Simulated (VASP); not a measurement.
# Surface energy: which SCF threshold EDIFF (eV) is enough?

VASP 6.6.1, surface energy with PBEsol. Wanted: surface energy, atoms not relaxed within 0.02 J/m²; face levels within 0.04 eV.

Each entry is the loosest tested value from which on all tighter ones lie within half of the tolerance of the tightest run of that material's series.

In 6 of the 6 materials the face levels asks for a tighter value than the surface energy, atoms not relaxed.

| Material | Surface energy, atoms not relaxed: SCF threshold EDIFF (eV) | Face levels: SCF threshold EDIFF (eV) |
|---|---|---|
| Ge (slab) | ≤ 0.001 | 1e-5 |
| Rb (slab) | ≤ 0.001 | 1e-5 |
| BAs (slab) | ≤ 0.001 | 0.0001 |
| Ta₂N (slab) | ≤ 0.001 | 0.0001 |
| LiCl (slab) | ≤ 0.001 | 0.0001 |
| MgS (slab) | ≤ 0.001 | 1e-5 |

A ≤ means that even the loosest run tried was enough; a > means that the value before the tightest run was still off, so the need isn't settled.

Cost: 6 timed runs behind this (PBEsol relaxation; inputs of 4 to 22 atoms) needed 9.4 min to 1.8 h of wall time each (median 44 min), on 4 to 8 MPI ranks of various AMD EPYC and Intel Xeon processors. The hosts were shared, so the times are rough.
